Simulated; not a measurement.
Crystal: TiBr2.

```
Br Ti
1.0
     3.62900    0.00000    0.00000
    -1.81450    3.14281    0.00000
     0.00000    0.00000    6.49200
Br Ti
2 1
Cartesian
  1.8145 1.0476 4.8690
  0.0000 2.0952 1.6230
  0.0000 0.0000 0.0000
```

Base run:

```yaml
Program: an electronic-structure code
Functional: PBEsol
Potentials_or_basis: all-electron LAPW, scalar-relativistic
Cutoff: 241 eV
Density_cutoff: 966 eV
Basis_error_allowed: 0.001 eV/atom
k_mesh: 8 × 8 × 4
Occupations: fermi-dirac, width 0.05 eV
Spin: no spin polarisation
```

Its results: pressure -4.1 GPa; largest force 0.335 eV/Å.

Q: The run is repeated on the same cell with these changes: functional from PBEsol to LDA; basis error allowed from 0.001 eV/atom to 0.002 eV/atom. What comes out?

A: Pressure -6.2 GPa; largest force 0.496 eV/Å.

Caveats: the cell's inner coordinates are idealised or old, which leaves forces on the atoms; this functional lacks dispersion, which binds the layers, so the pressure and a relaxed spacing across them are unreliable (some runs).

Not every run made on this cell is shown here.

Wall-clock times with 3 atoms in the input: PBEsol single point, 10 s on 2 threads of Arm Neoverse V2; LDA band structure, 26 s on 2 threads of Intel Xeon at 2.5 GHz (Skylake/Cascade Lake). This isn't a like-for-like benchmark. The hosts were shared, so the times are rough. The program was a development build.
